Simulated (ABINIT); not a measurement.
# NbB2 (P6/mmm) in ABINIT: notebook

The runs below take NbB2 through band structure, equation of state, with PBEsol, WC, LDA, PBE, revPBE+D4.

Everything below comes from runs of ABINIT 10.8.3 (patched build). Logs are shortened: lines on timing, memory, paths and dates and some standing lists are left out, and cuts for length are marked. The log counts tension as positive stress, the text compression.

## Step 1: The structure

The structure is hexagonal, space group P6/mmm (No. 191). The conventional cell has a = 3.086 Å, b = 3.086 Å, c = 3.306 Å, α = 90.00°, β = 90.00°, γ = 120.00°. Around Nb (site symmetry 6/mmm) lie 12 B at 2.43 Å. B (site symmetry -6m2) is surrounded by 3 B at 1.78 Å.

## Step 2: Band structure, PBEsol

Contents of run.abi:

```
# Datasets: ground state, then fixed potential
ndtset 2

# Pseudopotentials
pp_dirpath "./"
pseudos "Nb.upf, B.upf"

# Structure
acell 3*1.0
rprim
     5.8316948206     0.0000000000     0.0000000000
    -2.9158474103     5.0503958618     0.0000000000
     0.0000000000     0.0000000000     6.2474345680
ntypat 2
znucl 41 5
natom 3
typat 1 2 2
xred
     0.0000000000     0.0000000000     0.0000000000
     0.6666666667     0.3333333333     0.5000000000
     0.3333333333     0.6666666667     0.5000000000

# Plane-wave basis
ecut 41.0

# Exchange and correlation
ixc -116133

# Bands and occupations
occopt 3
tsmear 0.00183747

# SCF cycle
nstep 100

# Output
iomode 3
prtwf 0
prteig 0
prtebands 0
prtden1 1

# Dataset 1
kptopt1 1
ngkpt1 10 10 8
nshiftk1 1
shiftk1 0.0 0.0 0.0
nband1 14
tolvrs1 1.0e-10

# Dataset 2: bands along G-M-K-G-A-L-H-A
iscf2 -2
getden2 1
nband2 20
nbdbuf2 4
tolwfr2 1.0e-11
kptopt2 -7
ndivsm2 5
prteig2 1
prtvol2 -3
kptbounds2
     0.0000000000     0.0000000000     0.0000000000
     0.5000000000     0.0000000000     0.0000000000
     0.3333333333     0.3333333333     0.0000000000
     0.0000000000     0.0000000000     0.0000000000
     0.0000000000     0.0000000000     0.5000000000
     0.5000000000     0.0000000000     0.5000000000
     0.3333333333     0.3333333333     0.5000000000
     0.0000000000     0.0000000000     0.5000000000
```

Potentials or basis: PseudoDojo NC SR PBEsol v0.4.1 standard.

Launch:

```bash
abinit run.abi > log 2>&1
```

run.abo:

```text
.Version 10.8.3 of ABINIT
 DATASET    1 : space group P6/m m m (#191); Bravais hP (primitive hexag.)
================================================================================
 Values of the parameters that define the memory need for DATASET  1.
     intxc =       0    ionmov =       0      iscf =       7    lmnmax =       6
     lnmax =       6     mgfft =      40  mpssoang =       3    mqgrid =    3001
     natom =       3  nloc_mem =       1    nspden =       1   nspinor =       1
    nsppol =       1      nsym =      24    n1xccc =    2501    ntypat =       2
    occopt =       3   xclevel =       2
       mpw =        2340          nfft =       51840          nkpt =          70
================================================================================
================================================================================

 DATASET    2 : space group P6/m m m (#191); Bravais hP (primitive hexag.)
================================================================================
 Values of the parameters that define the memory need for DATASET  2.
     intxc =       0    ionmov =       0      iscf =      -2    lmnmax =       6
     lnmax =       6     mgfft =      40  mpssoang =       3    mqgrid =    3001
     natom =       3  nloc_mem =       1    nspden =       1   nspinor =       1
    nsppol =       1      nsym =      24    n1xccc =    2501    ntypat =       2
    occopt =       3   xclevel =       2
       mpw =        2340          nfft =       51840          nkpt =          56
================================================================================
================================================================================

--------------------------------------------------------------------------------
------------- Echo of variables that govern the present computation ------------
--------------------------------------------------------------------------------
 -outvars: echo values of preprocessed input variables --------
            acell      1.0000000000E+00  1.0000000000E+00  1.0000000000E+00 Bohr
              amu      9.29063800E+01  1.08110000E+01
             ecut      4.10000000E+01 Hartree
           getden1          0
           getden2          1
             iscf1          7
             iscf2         -2
              ixc     -116133
           jdtset        1    2
           kptopt1          1
           kptopt2         -7
         kptrlatt       10    0    0      0   10    0      0    0    8
          kptrlen1     4.99794765E+01
          kptrlen2     3.00000000E+01
            natom           3
            nband1         14
            nband2         20
           nbdbuf1          0
           nbdbuf2          4
           ndtset           2
           ndivsm1          0
           ndivsm2          5
            ngfft          36      36      40
             nkpt1         70
             nkpt2         56
            nstep         100
             nsym          24
           ntypat           2
           occopt           3
        prtebands           0
           prteig1          0
           prteig2          1
           prtvol1          0
           prtvol2         -3
            prtwf           0
            rprim      5.8316948206E+00  0.0000000000E+00  0.0000000000E+00
                      -2.9158474103E+00  5.0503958618E+00  0.0000000000E+00
                       0.0000000000E+00  0.0000000000E+00  6.2474345680E+00
           shiftk1     0.00000000E+00  0.00000000E+00  0.00000000E+00
           shiftk2     5.00000000E-01  5.00000000E-01  5.00000000E-01
          spgroup         191
           tolvrs1     1.00000000E-10
           tolvrs2     0.00000000E+00
           tolwfr1     0.00000000E+00
           tolwfr2     1.00000000E-11
           tsmear      1.83747000E-03 Hartree
            typat      1  2  2
           xangst      0.0000000000E+00  0.0000000000E+00  0.0000000000E+00
                       1.5429999990E+00  8.9085146476E-01  1.6529999989E+00
                       3.1119501024E-17  1.7817029295E+00  1.6529999989E+00
            xcart      0.0000000000E+00  0.0000000000E+00  0.0000000000E+00
                       2.9158474103E+00  1.6834652873E+00  3.1237172840E+00
                       5.8807334110E-17  3.3669305745E+00  3.1237172840E+00
             xred      0.0000000000E+00  0.0000000000E+00  0.0000000000E+00
                       6.6666666667E-01  3.3333333333E-01  5.0000000000E-01
                       3.3333333333E-01  6.6666666667E-01  5.0000000000E-01
            znucl       41.00000    5.00000

================================================================================

[... 205 lines left out ...]
  9.99E-12  1.99E-10  5.99E-08  1.09E-07
 -1.4741E+00 -6.0073E-01 -5.8414E-01 -5.8342E-01  4.5174E-02  4.0464E-01
  4.1149E-01  4.1180E-01  4.4985E-01  6.1626E-01  6.2353E-01  6.7035E-01
[... 420 lines left out ...]
  2.36E-12  8.21E-12  8.46E-12  9.40E-12  8.56E-12  1.70E-12  2.39E-12  8.19E-12
  3.34E-10  1.72E-10  4.99E-08  1.92E-04
 -1.4732E+00 -6.1465E-01 -5.8302E-01 -5.8228E-01  1.3062E-01  2.5575E-01
  4.6516E-01  4.6752E-01  5.1866E-01  5.3027E-01  5.3679E-01  5.3871E-01
  5.9483E-01  7.4083E-01  8.5286E-01  9.5153E-01  9.8320E-01  9.9680E-01
  1.1329E+00  1.2877E+00
 Non-SCF case, kpt   56 (  0.00000  0.00000  0.50000), residuals and eigenvalues=
  4.46E-12  4.43E-12  4.16E-12  3.07E-12  1.04E-12  7.38E-12  2.99E-12  3.08E-12
  4.45E-12  4.04E-12  5.13E-12  6.53E-12  4.58E-12  9.02E-12  8.52E-12  6.30E-12
  1.22E-09  1.69E-09  9.73E-08  6.28E-04
 -1.4733E+00 -6.1488E-01 -5.8207E-01 -5.8207E-01  1.3028E-01  2.5202E-01
  4.9872E-01  4.9872E-01  5.0512E-01  5.0512E-01  5.2689E-01  5.2689E-01
  5.9333E-01  7.2968E-01  8.4812E-01  9.6323E-01  9.8302E-01  9.8302E-01
  1.1393E+00  1.3211E+00

--- !ResultsGS
iteration_state: {dtset: 2, }
comment   : Summary of ground state results
lattice_vectors:
- [  5.8316948,   0.0000000,   0.0000000, ]
- [ -2.9158474,   5.0503959,   0.0000000, ]
- [  0.0000000,   0.0000000,   6.2474346, ]
lattice_lengths: [   5.83169,    5.83169,    6.24743, ]
lattice_angles: [ 90.000,  90.000, 120.000, ] # degrees, (23, 13, 12)
lattice_volume:   1.8400174E+02
convergence: {deltae:  0.000E+00, res2:  0.000E+00, residm:  9.980E-12, diffor:  0.000E+00, }
etotal    :  -6.82119609E+01
entropy   :   0.00000000E+00
fermie    :   5.69504126E-01
cartesian_stress_tensor: null
pressure_GPa: null
xred      :
- [  0.0000E+00,   0.0000E+00,   0.0000E+00, Nb]
- [  6.6667E-01,   3.3333E-01,   5.0000E-01,  B]
- [  3.3333E-01,   6.6667E-01,   5.0000E-01,  B]
cartesian_forces: null
force_length_stats: {min: null, max: null, mean: null, }
...

 Integrated electronic density in atomic spheres:
 ------------------------------------------------
 Atom  Sphere_radius  Integrated_density
    1        2.00000          9.48658919
    2        2.00000          2.80743964
    3        2.00000          2.80743964
================================================================================

 ----iterations are completed or convergence reached----

 Mean square residual over all n,k,spin=   51.379E-13; max=  99.802E-13
 reduced coordinates (array xred) for    3 atoms
       0.000000000000      0.000000000000      0.000000000000
       0.666666666667      0.333333333333      0.500000000000
       0.333333333333      0.666666666667      0.500000000000

 cartesian coordinates (angstrom) at end:
    1      0.00000000000000     0.00000000000000     0.00000000000000
    2      1.54299999895450     0.89085146476343     1.65299999887520
    3      0.00000000000000     1.78170292952686     1.65299999887520
 length scales=  1.000000000000  1.000000000000  1.000000000000 bohr
              =  0.529177210544  0.529177210544  0.529177210544 angstroms
 Eigenvalues (hartree) for nkpt=  56  k points:
 kpt#   1, nband= 20, wtk=  1.00000, kpt=  0.0000  0.0000  0.0000 (reduced coord)
  -1.47419   -0.60088   -0.58321   -0.58321    0.04280    0.40989    0.41075    0.41075
   0.45405    0.61746    0.61746    0.68751    0.68751    0.73075    0.73075    0.73575
   0.85469    0.90443    1.15104    1.15106
 kpt#   2, nband= 20, wtk=  1.00000, kpt=  0.0556  0.0000  0.0000 (reduced coord)
  -1.47409   -0.60073   -0.58414   -0.58342    0.04517    0.40464    0.41149    0.41180
   0.44985    0.61626    0.62353    0.67035    0.67384    0.74441    0.74577    0.75035
   0.84623    0.90784    1.15587    1.16601
 kpt#   3, nband= 20, wtk=  1.00000, kpt=  0.1111  0.0000  0.0000 (reduced coord)
  -1.47378   -0.60030   -0.58678   -0.58401    0.05217    0.38816    0.41342    0.41689
   0.43917    0.61285    0.63897    0.64271    0.65507    0.76571    0.77041    0.78699
   0.82648    0.91704    1.17008    1.20576
 kpt#   4, nband= 20, wtk=  1.00000, kpt=  0.1667  0.0000  0.0000 (reduced coord)
  -1.47332   -0.59963   -0.59077   -0.58491    0.06347    0.36507    0.41572    0.42319
   0.42561    0.60781    0.61902    0.64196    0.65708    0.78072    0.80677    0.80811
   0.83009    0.92830    1.19287    1.26119
 kpt#   5, nband= 20, wtk=  1.00000, kpt=  0.2222  0.0000  0.0000 (reduced coord)
[... 193 lines left out ...]
   0.47527    0.55661    0.59759    0.60666    0.61526    0.80238    0.88138    0.91216
   0.99257    1.05549    1.08143    1.19442
 kpt#  54, nband= 20, wtk=  1.00000, kpt=  0.0667  0.0667  0.5000 (reduced coord)
  -1.47287   -0.61402   -0.58569   -0.58292    0.13169    0.26659    0.42788    0.43666
   0.49885    0.54031    0.56867    0.57669    0.59930    0.76858    0.86558    0.93291
   0.98499    1.02219    1.11368    1.24143
 kpt#  55, nband= 20, wtk=  1.00000, kpt=  0.0333  0.0333  0.5000 (reduced coord)
  -1.47319   -0.61465   -0.58302   -0.58228    0.13062    0.25575    0.46516    0.46752
   0.51866    0.53027    0.53679    0.53871    0.59483    0.74083    0.85286    0.95153
   0.98320    0.99680    1.13289    1.28771
 kpt#  56, nband= 20, wtk=  1.00000, kpt=  0.0000  0.0000  0.5000 (reduced coord)
  -1.47330   -0.61488   -0.58207   -0.58207    0.13028    0.25202    0.49872    0.49872
   0.50512    0.50512    0.52689    0.52689    0.59333    0.72968    0.84812    0.96323
   0.98302    0.98302    1.13930    1.32111

== END DATASET(S) ==============================================================
================================================================================

 -outvars: echo values of variables after computation  --------
            acell      1.0000000000E+00  1.0000000000E+00  1.0000000000E+00 Bohr
           etotal1    -6.8211960859E+01
            fcart1     9.6192920254E-31  5.5537008402E-31 -0.0000000000E+00
                      -1.9238584051E-30  8.8859213444E-30 -0.0000000000E+00
                       9.6192920254E-31 -9.4412914284E-30 -0.0000000000E+00
            rprim      5.8316948206E+00  0.0000000000E+00  0.0000000000E+00
                      -2.9158474103E+00  5.0503958618E+00  0.0000000000E+00
                       0.0000000000E+00  0.0000000000E+00  6.2474345680E+00
           strten1    -5.9927485943E-05 -5.9927486149E-05  2.0894547555E-05
                       0.0000000000E+00  0.0000000000E+00  0.0000000000E+00
           xangst      0.0000000000E+00  0.0000000000E+00  0.0000000000E+00
                       1.5429999990E+00  8.9085146476E-01  1.6529999989E+00
                       3.1119501024E-17  1.7817029295E+00  1.6529999989E+00
             xred      0.0000000000E+00  0.0000000000E+00  0.0000000000E+00
                       6.6666666667E-01  3.3333333333E-01  5.0000000000E-01
                       3.3333333333E-01  6.6666666667E-01  5.0000000000E-01
 Calculation completed.
```

It took 82 s on 1 thread of Arm Neoverse V2, shared host; peak memory 0.1 GiB.

Results:

```
Free energy                                           : -1856.1420 eV
Pressure                                              : 1.0 GPa
Band gap on the k mesh                                : none (metal or under the smearing width)
Valence electrons inside the program's atomic spheres : Nb 9.49; B 2.81
```

Stress tensor (GPa, compression positive):
```
 1.76  0.00  0.00
 0.00  1.76  0.00
 0.00  0.00 -0.61
```

Levels at the corners of the path, in eV from the Fermi level:
```csv
point,band 6,band 7,band 8,band 9,band 10,band 11,band 12,band 13
Γ,-4.34,-4.32,-4.32,-3.14,1.31,1.31,3.21,3.21
M,-9.78,-5.26,-4.51,-4.23,0.36,1.79,2.67,3.28
K,-9.12,-8.56,-3.81,-3.81,0.07,0.07,1.14,7.46
Γ,-4.34,-4.32,-4.32,-3.14,1.31,1.31,3.21,3.21
A,-8.64,-1.93,-1.93,-1.75,-1.75,-1.16,-1.16,0.65
L,-8.17,-6.28,-5.85,-3.37,2.19,3.05,3.67,5.16
H,-10.20,-6.19,-4.32,-4.32,2.28,4.75,4.75,5.20
A,-8.64,-1.93,-1.93,-1.75,-1.75,-1.16,-1.16,0.65
```

[end of part 1 of 3]
